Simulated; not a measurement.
Bi: the effect of functional

Crystal: Bi.

```xyz
2
Lattice="3.5570 -3.1940 0.0000 3.5570 3.1940 0.0000 -1.2850 0.0000 3.1746" Properties=species:S:1:pos:R:3 pbc="T T T"
Bi    4.2556    0.0000    2.7219
Bi    1.5735    0.0000    0.4528
```

This isn't the form of Bi at room conditions, which is rhombohedral.

The cell isn't the ideal one: volume scaled by 1.06.

Alike in all runs:

| Property | Result |
| --- | --- |
| Program | unnamed code |
| Task | single point |
| Potentials or basis | all-electron LAPW, scalar-relativistic |
| Cutoff | 181 eV (chosen from the basis error) |
| Basis error allowed | 0.001 eV/atom |
| k mesh | 6 × 6 × 9 |
| Occupations | fermi-dirac, width 0.05 eV |
| Spin | no spin polarisation |

| functional | pressure (GPa) | largest force (eV/Å) |
| --- | --- | --- |
| LDA | ? | ? |
| PBEsol | -4.6 | 0.13 |
| r2SCAN | -3.3 | 0.22 |

**Question.** What does the run with functional LDA give?

**Answer.** Pressure -5.7 GPa; largest force 0.16 eV/Å.

Wall-clock times with 2 atoms in the input: PBEsol single point, 35 s; LDA single point, 40 s; r2SCAN single point, 49 s. They ran on one thread of Intel Xeon at 2.7 GHz. The times give a sense of scale, and aren't a controlled comparison. The hosts were shared, so the times are rough. The program was a development build.
